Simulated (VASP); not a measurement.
# MgSe, self-consistent run: which settings are enough?

MgSe, Fm-3m (no. 225), 2 atoms in the cell. PBEsol, spin-orbit coupling; PAW potentials Se, Mg (PBE set). VASP 6.6.1.

Wanted: levels at the zone centre within 0.01 eV.

What the run is for: levels.

Caution: the series after EDIFF ran at its loose choice, so their scatter is partly unfinished convergence.

Levels at the zone centre: counted from the valence top at that point.

POSCAR:
```
MgSe
1.0
    0.0000000000      2.7255000000      2.7255000000
    2.7255000000      0.0000000000      2.7255000000
    2.7255000000      2.7255000000      0.0000000000
Se Mg
1 1
Direct
    0.5000000000      0.5000000000      0.5000000000
    0.0000000000      0.0000000000      0.0000000000
```

The series start from Plane-wave cutoff (eV): 270; k-point mesh: 7 × 7 × 7; Precision mode (PREC): Accurate; Electronic threshold (eV): 1e-6; Bands in all (NBANDS): 28; Aspherical gradient terms in the spheres (LASPH): yes; Electronic algorithm: ALGO=Normal; Placing of the Fermi level (EFERMI): EFERMI=MIDGAP; Delay and inner steps: defaults. Each series keeps the choices made before it, and each single choice may use up half of a tolerance.

## Plane-wave cutoff (eV)

| Plane-wave cutoff (eV) | Levels at the zone centre, largest deviation (eV) | SCF iterations | Time (s) |
|---|---|---|---|
| 210 | 0.004 | 12 | 7.5 |
| 240 | 0.000 | 12 | 8.6 |
| 270 | 0.001 | 12 | 10 |
| 320 | 0.001 | 12 | 11 |
| 380 | 0.000 | 12 | 20 |
| 480 | 0.000 | 12 | 21 |
| 550 (reference) | 0.000 | 12 | 29 |

Chosen: 210, the loosest value from which every tighter one stays within half of the tolerance.

## k-point mesh

| k-point mesh | Levels at the zone centre, largest deviation (eV) | SCF iterations | Time (s) |
|---|---|---|---|
| 2 × 2 × 2 | 0.174 | 12 | 3.5 |
| 3 × 3 × 3 | 0.054 | 12 | 3.8 |
| 4 × 4 × 4 | 0.018 | 12 | 4.4 |
| 5 × 5 × 5 | 0.006 | 12 | 5.0 |
| 6 × 6 × 6 | 0.002 | 12 | 6.3 |
| 7 × 7 × 7 | 0.001 | 12 | 7.5 |
| 9 × 9 × 9 | 0.000 | 12 | 11 |
| 11 × 11 × 11 (reference) | 0.000 | 12 | 15 |

Chosen: 6 × 6 × 6.

## Precision mode (PREC)

| Precision mode (PREC) | Levels at the zone centre, largest deviation (eV) | SCF iterations | Time (s) |
|---|---|---|---|
| Low | 0.001 | 12 | 3.7 |
| Normal | 0.000 | 12 | 3.8 |
| Accurate (reference) | 0.000 | 12 | 6.3 |

Chosen: Low.

## Electronic threshold (eV)

| Electronic threshold (eV) | Levels at the zone centre, largest deviation (eV) | SCF iterations | Time (s) |
|---|---|---|---|
| 0.001 | 0.005 | 9 | 2.8 |
| 0.0001 | 0.003 | 10 | 3.0 |
| 1e-5 | 0.001 | 11 | 3.4 |
| 1e-6 | 0.000 | 12 | 3.7 |
| 1e-7 | 0.000 | 13 | 3.9 |
| 1e-8 (reference) | 0.000 | 16 | 4.6 |

Chosen: 0.001.

## Bands in all (NBANDS)

| Bands in all (NBANDS) | Levels at the zone centre, largest deviation (eV) | SCF iterations | Time (s) |
|---|---|---|---|
| 10 | 0.002 | 9 | 2.0 |
| 12 | 0.002 | 9 | 2.1 |
| 16 | 0.001 | 9 | 2.3 |
| 20 | 0.000 | 9 | 2.5 |
| 28 | 0.001 | 9 | 2.8 |
| 48 (reference) | 0.000 | 9 | 3.7 |

Chosen: 10.

## Aspherical gradient terms in the spheres (LASPH)

| Aspherical gradient terms in the spheres (LASPH) | Levels at the zone centre, largest deviation (eV) | SCF iterations | Time (s) |
|---|---|---|---|
| yes | 0.000 | 9 | 2.0 |
| no | 0.000 | 9 | 1.0 |

Chosen: yes; no would be accurate enough too and is faster here.

## Electronic algorithm

| Electronic algorithm | Levels at the zone centre, largest deviation (eV) | SCF iterations | Time (s) |
|---|---|---|---|
| ALGO=Normal | 0.000 | 9 | 2.0 |
| ALGO=Fast | 0.001 | 11 | 2.5 |
| ALGO=VeryFast | 0.001 | 16 | 2.3 |
| ALGO=All ISEARCH=1 | 0.002 | 10 | 3.2 |
| ALGO=All ISEARCH=0 | 0.002 | 10 | 3.1 |
| ALGO=Damped TIME=0.4 | 0.013 | 12 | 3.0 |
| ALGO=Damped TIME=0.1 | 0.002 | 17 | 4.0 |

Chosen: ALGO=Normal; no other choice that stays within half of the tolerance saves 30 % of the time.

All of these runs have EDIFF = 0.001, as chosen above, so part of the differences may be unfinished self-consistency or another electronic state.

## Placing of the Fermi level (EFERMI)

| Placing of the Fermi level (EFERMI) | Levels at the zone centre, largest deviation (eV) | SCF iterations | Time (s) |
|---|---|---|---|
| EFERMI=MIDGAP | 0.000 | 9 | 2.0 |
| EFERMI=LEGACY | 0.000 | 9 | 2.4 |

Chosen: EFERMI=MIDGAP.

## Delay and inner steps

| Delay and inner steps | Levels at the zone centre, largest deviation (eV) | SCF iterations | Time (s) |
|---|---|---|---|
| defaults | 0.000 | 9 | 2.0 |
| NELMDL=-2 | 0.000 | 7 | 2.5 |
| NELMDL=-8 | 0.000 | 12 | 2.5 |
| NELMDL=-12 | 0.000 | 16 | 2.5 |
| NRMM=2 | 0.000 | 9 | 2.2 |
| NRMM=6 | 0.000 | 9 | 2.3 |
| WEIMIN=0.001 | 0.000 | 9 | 2.4 |

Chosen: defaults.

## All choices together

| Input | Levels at the zone centre, largest deviation (eV) | Time (s) |
|---|---|---|
| the program's defaults (naive) | 0.019 | 1.2 |
| chosen settings | 0.005 | 2.0 |
| reference settings throughout | 0.000 | 120 |

The tolerance is met.

Values of the reference run: Levels at the zone centre: 0, 0, 0, 0, 2.363, 2.363 eV from the valence top at Gamma.

## The input

INCAR:
```
SYSTEM = MgSe
GGA = PS ; LSORBIT = .True.
MAGMOM = 0 0 0 0 0 0 ; LORBIT = 11
ISMEAR = 0 ; SIGMA = 0.03
LWAVE = .False. ; LCHARG = .False.
ISIF = 2 ; PREC = Low
LASPH = .True. ; LREAL = .False.
ALGO = Normal ; EDIFF = 0.001
NELM = 200 ; GGA_COMPAT = .False.
ENCUT = 210 ; EFERMI = MIDGAP
NBANDS = 10
```

KPOINTS:
```
Automatic mesh
0
Gamma
  6 6 6
  0 0 0
```

Commands:
```
cat potpaw_PBE.64/Se/POTCAR potpaw_PBE.64/Mg/POTCAR > POTCAR
mpirun -np 1 vasp_ncl > vasp.out
```

The chosen input took VASP 6.6.1 2.0 s on 1 core (Intel Xeon 6975P-C (Granite Rapids)), a shared host.

## An input that fails: spin-orbit coupling in the collinear program

What the run shows: ERROR: Noncollinear calculations require that VASP is compiled without the flag -DNGXhalf and-DNGZhalf. You probably tried to run a noncollinear calculation (LNONCOLLINEAR=T) with the executable vasp_std. Use vasp_ncl ….

Changes against the starting input:
```
- NELM = 200
+ NELM = 63
- vasp_ncl
+ vasp_std
```
